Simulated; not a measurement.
## Zone-centre phonons of C at 8 GPa: input and output

Theory: DFT PBE+D3(BJ), scalar-relativistic, plane waves, PAW.

Launched with:
```bash
dft run input.yaml --threads 1 --pin off --max-ram 3072MiB --backend cpu --events-out ev --progress --plain --runs-dir out
```

Input (bare energies are in eV):
```yaml
crystal:
  lattice:
    - [2.4514309919, 0.0, 0.0]
    - [-1.225715496, 2.1230015146, 0.0]
    - [0.0, 0.0, 5.989786048]
  atoms:
    - { symbol: C, position: [0.0, 0.0, 0.0025] }
    - { symbol: C, position: [0.0, 0.0, 0.5025] }
    - { symbol: C, position: [0.3333333333, 0.6666666667, 0.0025] }
    - { symbol: C, position: [0.6666666667, 0.3333333333, 0.5025] }
basis:
  ecutwfc: 420
kpoints:
  mp_grid: { grid: [18, 18, 8] }
hamiltonian:
  xc: pbe
  dispersion: d3bj
scf:
  occupations: { method: fermi_dirac, width: 0.15 }
output:
  eigenvalues: true
phonons:
  method: dfpt
  eigenvectors: true
```

The end of the output:
```
--- Phonons (Γ-DFPT): 4 representative perturbations + reference, on 695 of 2592 k-points (Σ response iterations 12) ---
  ASR residual: 3.840e-5 → 0.000e0 eV/Å²; symmetrization residual: 2.744e-7 eV/Å²
  The last average, over the group as it would stand without the narrowing to the FFT grids, took up to 1.066e-14 eV/Å² of the zone centre's force constants
  pairwise dispersion correction: d3bj (s6 = 1.0, s8 = 0.7875, a1 = 0.4289, a2_bohr = 4.4407), with the weights of each atom's references fixed at the reference crystal's, and the forces and stress that the weights' published response gives ...
  ASR residual per site (eV/Å²): 2.12e-5 2.12e-5 3.84e-5 3.84e-5
  Γ frequencies (cm⁻¹): 0.00 0.00 0.00 69.26 69.26 233.51 855.07 870.30 1589.60 1589.60 1603.61 1603.61
  non-analytic LO–TO correction: not included (Born effective charges unavailable; polar crystals: no LO–TO splitting at Γ)
```

The run took 63 s on 1 thread of Intel(R) Xeon(R) Platinum 8488C (Sapphire Rapids) (shared host), peak memory 1.1 GiB.

In a metal, frequencies and elastic constants depend on the k mesh and the smearing, soft modes and shear constants most.

The bands overlap by little, and semilocal functionals make gaps too small, so the missing gap can be the functional's error and not a sign of a true metal.